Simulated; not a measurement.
**MgRh under compression and expansion**

```xyz
2
Lattice="3.0869 0.0000 0.0000 0.0000 3.0869 0.0000 0.0000 0.0000 3.0869" Properties=species:S:1:pos:R:3 pbc="T T T"
Mg    0.0000    0.0000    0.0000
Rh    1.5434    1.5434    1.5434
```

Conventional cell: a = 3.087 Å, b = 3.087 Å, c = 3.087 Å, α = 90.00°, β = 90.00°, γ = 90.00°. Mg (atom 1) has 8 Rh at 2.67 Å as nearest neighbours. Rh (atom 2) has 8 Mg at 2.67 Å as nearest neighbours.

Structure from Materials Project entry mp-1172 (possibly hypothetical), not relaxed further.

Spin polarisation is left out, and whether a magnetic state lies lower isn't shown here.

Methods: DFT, r2SCAN, all-electron LAPW, scalar-relativistic; DFT, r2SCAN, PAW with the program's default frozen-core files, scalar-relativistic.

For LAPW: a Γ-centred 12×12×12 k mesh, Fermi–Dirac smearing of 0.05 eV, basis error target 0.25 meV/atom, no spin polarisation. PAW takes a cutoff of 500 eV at this cell (files made with PBE, cores remade for this functional). The runs share mesh, smearing and spin set-up. Plane-wave (PAW) pressures include the program's estimate of the Pulay term.

The cell above is scaled evenly, with fractional coordinates and shape held.

Q: Estimate the equilibrium volume and bulk modulus that all-electron LAPW gives for this fixed shape.

A: V0 = 14.75 Å³/atom, B0 = 128 GPa, B0′ = 4.5, from a third-order Birch–Murnaghan fit to these pressures:
```tsv
V/V(cell)	V (Å³/atom)	P, LAPW (GPa)	P, PAW (GPa)	free energy over the lowest listed, PAW (meV/atom)
0.9500	13.971	7.81	7.84	18.1
0.9750	14.339	3.83	3.86	4.8
1.0000	14.707	0.37	0.39	0.0
1.0250	15.074	-2.66	-2.64	2.7
1.0500	15.442	-5.29	-5.27	11.8
```

PAW's V0 lies 0.02 % from the all-electron value and its B0 0.0 %. Symmetry fixes shape and coordinates here, so this is the relaxed modulus.

Cost: 9 timed runs behind this (inputs of 2 atoms) took 7.8 to 32 s of wall time each (median 25 s), on one thread (processor not recorded). The program was a development build.
